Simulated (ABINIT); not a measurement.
In2Au, 3 atoms in the cell. It takes space group Fm-3m (No. 225, cubic). The conventional cell has a = 6.502 Å, b = 6.502 Å, c = 6.502 Å, α = 90.00°, β = 90.00°, γ = 90.00°. Au (site symmetry m-3m) is surrounded by 8 In at 2.82 Å. In (site symmetry -43m) is surrounded by 4 Au at 2.82 Å. 

```yaml
Program: ABINIT 10.8.3 (patched build)
Task: band structure
Functional: PBE
Potentials_or_basis: JTH PAW PBE v2.0
Cutoff: 680 eV
k_mesh: 7 × 7 × 7
Occupations: fermi-dirac, width 0.05 eV
Spin: no spin polarisation
Fine-grid_cutoff: 1278.94 eV
Exchange_and_correlation_inside_the_PAW_spheres: full angular mesh (pawxcdev 0, this build's default; the released program takes 1)
```

Potentials or basis: JTH PAW PBE v2.0.

Command:

```bash
$ abinit run.abi > log 2>&1
```

Hardware: 1 thread of Arm Neoverse V1 (shared host).

Q: How long does it take, and how much memory?

A: Wall time 7.8 min on 1 thread of Arm Neoverse V1 (shared host), peak memory 0.24 GiB. Counts: scf iterations 20, mpi ranks 1, k points 20, bands 23, plane waves 2786.
